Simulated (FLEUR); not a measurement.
The system is BiTeBr.

```
Bi Te Br
1.0
     4.30963    0.00000    0.00000
    -2.15481    3.73224    0.00000
     0.00000    0.00000    6.80777
Bi Te Br
1 1 1
Direct
  0.00000 0.00000 0.00615
  0.33333 0.66667 0.26093
  0.66667 0.33333 0.73292
```

The cell is a database's computed one.

Base run:

```yaml
Program: FLEUR MaX-R8.1 (later development tree)
Functional: r2SCAN
Potentials_or_basis: all-electron
Basis: FLAPW
Kmax: 4.1 1/bohr
k_mesh: 7 × 7 × 4
Occupations: fermi-dirac, width 0.05 eV
Spin: no spin polarisation
```

Its results: band gap on the k mesh 1.58 eV, direct.

**Question.** The run is repeated on the same cell with these changes: functional from r2SCAN to LDA. What comes out?

**Answer.** Band gap on the k mesh 1.15 eV, direct.

r2SCAN gives the wider gap, since meta-GGAs in the generalised Kohn-Sham scheme recover part of the derivative discontinuity.

Caveats: spin-orbit coupling is left out, which as a rule narrows the gap of such compounds by several tenths of an eV; the meta-GGA is that of a development version, with a GGA for the radial functions and cores and without core tails (some runs).

A k mesh can miss the band edges.

Not every run made on this cell is shown here.

Wall-clock times with 3 atoms in the input: LDA band structure, 2.3 min on 4 MPI ranks of Arm Neoverse V2; r2SCAN band structure, 6.3 min on 4 MPI ranks of Intel Xeon at 2.5 GHz (Skylake/Cascade Lake). The times give a sense of scale, and aren't a controlled comparison. The hosts were shared with other jobs.
